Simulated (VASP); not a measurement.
YSi2:

```
Y Si
1.0
     4.06688    0.00000    0.00000
    -2.03344    3.52202    0.00000
     0.00000    0.00000    3.89154
Y Si
1 2
Direct
  0.00000 0.00000 0.00000
  0.33333 0.66667 0.50000
  0.66667 0.33333 0.50000
```

The cell comes from a database or a generator and needn't be the stable form of this composition.

Base run:

```yaml
Program: VASP 6.6.1
Functional: PBEsol
Potentials_or_basis: VASP PAW PBE potentials, release 64 (Y_sv, Si)
Cutoff: 700 eV
k_mesh: 12 × 12 × 10
Occupations: gaussian, width 0.1 eV
Spin: no spin polarisation
```

Its results: band gap on the k mesh none (metal or under the smearing width); pressure 0.0 GPa.

Q: After a change of settings the same cell gave: band gap on the k mesh none (metal or under the smearing width); pressure 2.4 GPa. Which change was it?
A. functional from PBEsol to r2SCAN; cutoff from 700 eV to 520 eV
B. cutoff from 700 eV to 520 eV; k mesh from 12 × 12 × 10 to 18 × 18 × 16
C. cutoff from 700 eV to 520 eV; occupations from gaussian, width 0.1 eV to gaussian, width 0.5 eV
D. cutoff from 700 eV to 900 eV

A: A.

Caveats: the PAW data sets were made with another functional, which shifts forces and pressure a little.

Wall times with 3 atoms in the input: PBEsol single point (4 runs), 1.7 to 5.5 min each; r2SCAN single point, 9.4 min. They ran on one MPI rank of Intel Xeon Platinum 8488C (Sapphire Rapids). Launch command: `mpirun -np 1 vasp_std > vasp.out`. The times give a sense of scale, and aren't a controlled comparison. The hosts were shared, so the times are rough.
